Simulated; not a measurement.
## Energy ranking of VH2 structures

Computed with DFT PBE, scalar-relativistic, plane waves, PAW. Settings: cutoff 420 eV, Γ-centred meshes spaced at most about 0.3 Å⁻¹, and about 0.25 Å⁻¹ or finer for metals (2π included), Gaussian smearing. Spin is collinear in cells that carry moments; the others ran without spin or lost their moments.

Formation energies are uncorrected and refer to the elements' standard structures at the same level (H₂ as a molecule).

These are static total energies at zero pressure. The comparison covers the computed candidates alone. For metals, differences of a few meV/atom aren't resolved. No dispersion correction is applied, so the spacing and binding between layers, chains or molecules are poorly described (P6_3/mmc), and this can change margins and order among such cells. With hydrogen, zero-point motion can shift formation energies by some tens of meV/atom. The magnetic state reached may not be the lowest.

Invented guesses and database cells were relaxed alike, and ends that match in structure, energy and magnetic state were merged. ΔE counts from the first row. Coordination counts H atoms around V (those within 1.25 times the shortest such distance or 1.15 times the sum of covalent radii). The ends were matched against large subsets of the Crystallography Open Database and the Materials Project, so a missing match doesn't prove that a structure is unreported.

```
#                reached from                type and space group  atoms  Å³/atom  coordination  ΔE (meV/atom)  gap on mesh (eV)           moments  in databases
1  a cell as deposited in COD           fluorite, Fm-3m (No. 225)      3      6.2           V 8              0              0.00              none           COD
2      rutile type (P4_2/mnm)          rutile, P4_2/mnm (No. 136)      6      7.2           V 6            243              0.00              none      no match
3     anatase type (I4_1/amd)         anatase, I4_1/amd (No. 141)      6      8.3           V 6            304              0.00              none      no match
4       MgGa2 type (P6_3/mmc)                  P6_3/mmc (No. 194)      6     11.0           V 6            313              0.00              none      no match
5          TmPt2 type (Fd-3m)  cubic Laves (C15), Fd-3m (No. 227)      6      6.9          V 12            892              0.00  parallel, 0.2 μB      no match
```

The lowest: Space group Fm-3m (No. 225), cubic, a = 4.210 Å. V has 8 H at 1.82 Å; H has 4 V at 1.82 Å and 6 H at 2.11 Å. Its energy over the elements is −0.21 eV/atom. It is a structure that the Crystallography Open Database (COD) lists.

Space group Fm-3m (No. 225). a = 4.210 Å, b = 4.210 Å, c = 4.210 Å, α = 90.00°, β = 90.00°, γ = 90.00°
| atom | site | symmetry | x | y | z |
| --- | --- | --- | --- | --- | --- |
| V | 4a | m-3m | 0.0000 | 0.0000 | 0.0000 |
| H | 8c | -43m | 0.2500 | 0.2500 | 0.7500 |

The second: Space group P4_2/mnm (No. 136), tetragonal, a = 3.953 Å, c = 2.776 Å. V has 6 H at 1.74–1.75 Å and 2 V at 2.78 Å; H is surrounded by 3 V at 1.74–1.75 Å. Counting H atoms around V, the first has V 8 and the second has V 6. Cells relaxed within their symmetry can be saddle points. Some candidate types were left out of the draw beforehand, so a known form may be missing.
